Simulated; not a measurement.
**Random displacements in HfS$_{2}$**

The calculation used DFT PBE+D3(BJ), scalar-relativistic, plane waves, PAW. Cutoff 420 eV, Γ-centred 6×6×6 k-points, Gaussian smearing of 0.05 eV. Spin–orbit coupling is left out, which matters for the heavy elements here. No spin polarisation. Energies are free energies at this smearing, counted from the undisturbed cell; pressure is positive in compression.

The starting cell (relaxed at this level):

```
Hf S
1.0
    -3.60586    0.00000    5.77039
    -3.60586    0.00000   -5.77039
     3.60586   -6.24554    0.00000
Hf S
4 8
Direct
  0.50000 0.50000 0.50000
  0.50000 0.50000 0.00000
  0.00000 0.00000 0.50000
  0.00000 0.00000 0.00000
  0.54047 0.79286 0.33333
  0.54047 0.79286 0.83333
  0.04047 0.29286 0.33333
  0.04047 0.29286 0.83333
  0.45953 0.20714 0.16667
  0.45953 0.20714 0.66667
  0.95953 0.70714 0.16667
  0.95953 0.70714 0.66667
```

The atoms are displaced (Å, in the unstrained cell):

| atom | ux | uy | uz |
| --- | --- | --- | --- |
| Hf1 | -0.139 | -0.207 | -0.378 |
| Hf2 | 0.026 | -0.047 | 0.098 |
| Hf3 | 0.016 | -0.014 | -0.214 |
| Hf4 | -0.098 | -0.001 | -0.017 |
| S5 | 0.218 | 0.147 | 0.201 |
| S6 | -0.003 | 0.081 | -0.259 |
| S7 | 0.159 | 0.228 | 0.059 |
| S8 | 0.409 | 0.113 | 0.156 |
| S9 | -0.057 | -0.201 | -0.122 |
| S10 | -0.090 | 0.001 | 0.291 |
| S11 | 0.215 | 0.101 | 0.071 |
| S12 | -0.657 | -0.201 | 0.112 |

The cell is not strained.

(1) What are the energy change, the stress and the forces?

Answers

(1) ΔE = 496.2 meV/atom; stress (xx, yy, zz, yz, xz, xy; compression positive) (5.17, 10.51, 5.89, 3.58, 5.70, -5.80) GPa; gap on the mesh 0.90 eV.
```
atom Fx (eV/Å) Fy Fz
 Hf1       4.01   0.29   5.02
 Hf2      -0.52   2.68   1.76
 Hf3      -0.55   1.37   3.43
 Hf4       2.87  -1.17   5.02
  S5      -3.29   0.61  -4.27
  S6       0.70  -2.47  -0.06
  S7      -1.06  -2.24  -1.85
  S8      -3.88   0.33  -5.47
  S9       0.91   0.12   0.37
 S10      -0.39   0.19  -3.30
 S11      -1.27  -0.54  -0.42
 S12       2.46   0.82  -0.22
```

Cost: 1 run of about 1.2 core-minutes, on AMD EPYC 9R45 (Zen 5) (shared hosts).